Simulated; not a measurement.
# CaSi2 as a strained film

All numbers below come from an electronic-structure code, DFT PBE, scalar-relativistic, plane waves, PAW. Run with 420 eV cutoff, 12×12×8 k-mesh, Gaussian smearing of 0.10 eV, no spin polarisation.

Starting point, cell and atoms relaxed:

```
Ca Si
1.0
     3.89385    0.00000    0.00000
    -1.94693    3.37218    0.00000
     0.00000    0.00000    4.92918
Ca Si
1 2
Direct
  0.00000 0.00000 0.00000
  0.33333 0.66667 0.41347
  0.66667 0.33333 0.58653
```

The a-b plane is strained alike in both directions, as on a substrate, while c and the atoms relax within the symmetry that the strain leaves. Stress is positive in compression; energies are free energies at the smearing used, per atom. In a metal the modulus and the response of c depend on the k mesh and the smearing, and in simple metals such as Al they can be off by tens of per cent.

```tsv
strain (%)	c (Å)	σ in plane (GPa)	ΔE (meV/atom)
-3.0	5.0608	5.40	21.11
-2.0	5.0114	3.55	9.10
-1.0	4.9721	1.68	2.08
+0.0	4.9292	-0.06	0.00
+1.0	4.9013	-1.76	2.55
+2.0	4.8584	-3.19	9.31
+3.0	4.7999	-4.35	19.55
```

Task: Get the biaxial modulus twice, from the stresses and from the energies of the innermost pair.

Result: From stress: M = −Δσ/Δε = (1.68 − (-1.76)) / 0.020 = 172 GPa. Two in-plane directions each store σε/2, so the energy density is Mε²: M = (mean ΔE)/(V ε²) = 2.32 meV / (21.575 Å³ × 0.010²) × 0.16022 GPa Å³/meV = 172 GPa. The two agree.

Task: How well does Mε², with M from the stresses, predict the outermost points?

Result: 20.9 meV predicted against 21.1 computed at -3.0 %; 20.9 meV predicted against 19.6 computed at +3.0 %. The departures hold terms beyond second order and the noise of the energies.

Task: How does c respond, and up to what thickness can a film with 1 % or 2 % misfit stay coherent on a thick substrate?

Result: c answers with ε_c = −0.72 ε. In an isotropic solid that ratio is 2ν/(1 − ν), so ν = r/(2 + r) = 0.26. A film of thickness h stores Mε²h per area, 17.2 mJ/m² per nm at 1 %. The Matthews–Blakeslee balance for pure edge misfit dislocations, h = b/(8πf(1 + ν)) × (ln(h/b) + 1), with b taken as the in-plane vector a = 3.89 Å, solved by iteration, gives 4.1 nm at f = 1 % and 1.4 nm at 2 %. This is an isotropic estimate in which the moduli cancel; the real Burgers vector, glide system, anisotropy and slow kinetics can shift it by a factor of a few, mostly upward.

Wall time of the runs with 3 atoms in the input, where recorded: PBE single point, 5 s; PBE cell relaxation (6 runs), 17 to 27 s each. They ran on one thread (processor not recorded). This isn't a like-for-like benchmark. The program was a development build.
